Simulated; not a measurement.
## Li$_{2}$Se (Fm-3m), a film clamped to a substrate

All numbers below come from DFT r2SCAN, scalar-relativistic, plane waves, PAW. Cutoff 500 eV, Γ-centred 8×8×8 k-points, Gaussian smearing of 0.05 eV. No spin polarisation. Energies are free energies at this smearing, counted from the undisturbed cell; pressure is positive in compression.

Reference structure (as given, not relaxed at this level; it stands at -0.3 GPa):

```xyz
3
Lattice="0.0000 3.0025 3.0025 3.0025 0.0000 3.0025 3.0025 3.0025 0.0000" Properties=species:S:1:pos:R:3 pbc="T T T"
Li    1.5012    1.5012    1.5012
Li    4.5038    4.5038    4.5038
Se    0.0000    0.0000    0.0000
```

The cell (3 atoms, V0 = 54.14 Å³) is strained by p along both x and y and by q along z, fractional coordinates fixed. τp = (1/V0) ∂E/∂p = (σxx + σyy)(1 + p)(1 + q) and τq = (1/V0) ∂E/∂q = σzz(1 + p)², with tension positive.

```csv
p,q,ΔE (meV/atom),τp (GPa),τq (GPa)
0.000,0.000,0.00,0.68,0.34
-0.015,0.000,1.08,-2.00,-0.19
0.015,0.000,3.27,3.15,0.81
0.000,-0.015,0.31,0.16,-0.71
0.000,0.015,1.44,1.16,1.36
```

Problem. Get the second derivatives of the energy density.

Solution. Central differences give A = ∂τp/∂p = 172 GPa (C11 + C22 + 2 C12), C = ∂τq/∂q = 69 GPa (C33) and the cross term B = ∂τq/∂p = 34 GPa (C13 + C23); ∂τp/∂q = 34 GPa must equal B, and any difference shows higher-order terms. The ions are clamped. In a cubic crystal C11 = C = 69, C12 = B/2 = 16.8 GPa and A should be 2(C11 + C12) = 172 GPa; the bulk modulus is (C11 + 2 C12)/3 = 34 GPa.

Problem. A film of this crystal grows with z along the normal on a substrate that imposes p. How does its thickness respond, and what does the misfit cost?

Solution. Count p and q from the stress-free cell. A free surface needs τq = 0, so q = −(B/C) p = -0.49 p. The energy density left is (A − B²/C) p²/2 = M p², with the biaxial modulus M = 78 GPa; a misfit of 1 % costs 0.87 meV/atom, against 0.97 meV/atom if the thickness were held.

At p = 0.030 the energies along q are 9.7 (q = -0.030), 9.3 (q = -0.015), 10.5 (q = 0.000), 13.4 (q = 0.015), 17.8 (q = 0.030) meV/atom.

Problem. Does the linear rule hold at this misfit?

Solution. A parabola through the lowest point and its neighbours has its minimum at q = -0.019, 9.2 meV/atom. With the stress left in the starting cell, τp0 and τq0, linear elasticity gives q = −(τq0 + Bp)/C = -0.020 and E = V0(τp0 p + τq0 q + Ap²/2 + Bpq + Cq²/2)/N = 9.5 meV/atom. The two agree within a tenth in energy.

Cost: 25 of the runs behind this (r2SCAN single point; inputs of 3 atoms) took 3.8 to 11 s of wall time each (median 7.8 s), on one thread of Arm Neoverse N1 or virtual AMD Turin (Zen 5). Launch command of the longest: `dft run input.yaml --threads 1 --pin off --max-ram 2560MiB --backend cpu --events-out ev --progress --plain --runs-dir out`. The hosts were shared, and the program was a development build.
